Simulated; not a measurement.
## Structure relaxation of MgAu3

The calculation used DFT PBE, scalar-relativistic, plane waves, PAW. Cutoff 420 eV, Γ-centred k mesh, Gaussian smearing, no spin polarisation in the final step.

The start is a database structure of MgAu3, space group P6_3/mmc (No. 194).

```
Mg Au
1.0
     5.78875    0.00000    0.00000
    -2.89437    5.01320    0.00000
     0.00000    0.00000    4.77569
Mg Au
2 6
Direct
  0.66667 0.33333 0.25000
  0.33333 0.66667 0.75000
  0.16788 0.33577 0.25000
  0.66423 0.83212 0.25000
  0.16788 0.83212 0.25000
  0.83212 0.16788 0.75000
  0.33577 0.16788 0.75000
  0.83212 0.66423 0.75000
```

Steps on the 6×6×8 mesh (8 atoms). 4 of 6 steps are shown, and the free energy counts from the last. Trial steps that were taken back and renewals of the plane-wave basis can be among the rows.

```json
{"step": "1", "ΔF (meV/atom)": "4.8", "V (Å³/atom)": "17.32", "P (GPa)": "3.18", "largest force component (eV/Å)": "0.058"}
{"step": "2", "ΔF (meV/atom)": "11.6", "V (Å³/atom)": "18.56", "P (GPa)": "-4.18", "largest force component (eV/Å)": "0.144"}
{"step": "3", "ΔF (meV/atom)": "0.2", "V (Å³/atom)": "17.84", "P (GPa)": "-0.33", "largest force component (eV/Å)": "0.026"}
{"step": "6", "ΔF (meV/atom)": "0.0", "V (Å³/atom)": "17.79", "P (GPa)": "-0.03", "largest force component (eV/Å)": "0.003"}
```

A final relaxation ran on a 6×6×8 mesh. The relaxed crystal, P6_3/mmc (No. 194):

Space group P6_3/mmc (No. 194). a = 5.821 Å, b = 5.821 Å, c = 4.850 Å, α = 90.00°, β = 90.00°, γ = 120.00°
| atom | site | symmetry | x | y | z |
| --- | --- | --- | --- | --- | --- |
| Mg | 2d | -6m2 | 0.6667 | 0.3333 | 0.2500 |
| Au | 6h | mm2 | 0.1681 | 0.3361 | 0.2500 |

| Property | Result |
| --- | --- |
| Volume per atom | 17.79 Å³ |
| Density | 14.35 g/cm³ |
| Energy over the elements | -0.41 eV/atom |
| Gap on the 6×6×8 mesh | 0 eV (a metal) |

The zero of energy is the elements' standard structures at the same level; no fitted shifts are applied.

The final run used a 6×6×8 mesh on its 8-atom cell and 0.10 eV smearing. The k mesh leaves about 4 meV/atom of noise in metals. Spin–orbit coupling is left out.

A structure relaxed within its symmetry needn't be a true minimum.

Cost: 2 runs of about 0.7 core-minutes in all, on AMD EPYC 9B45 (Zen 5) (shared hosts).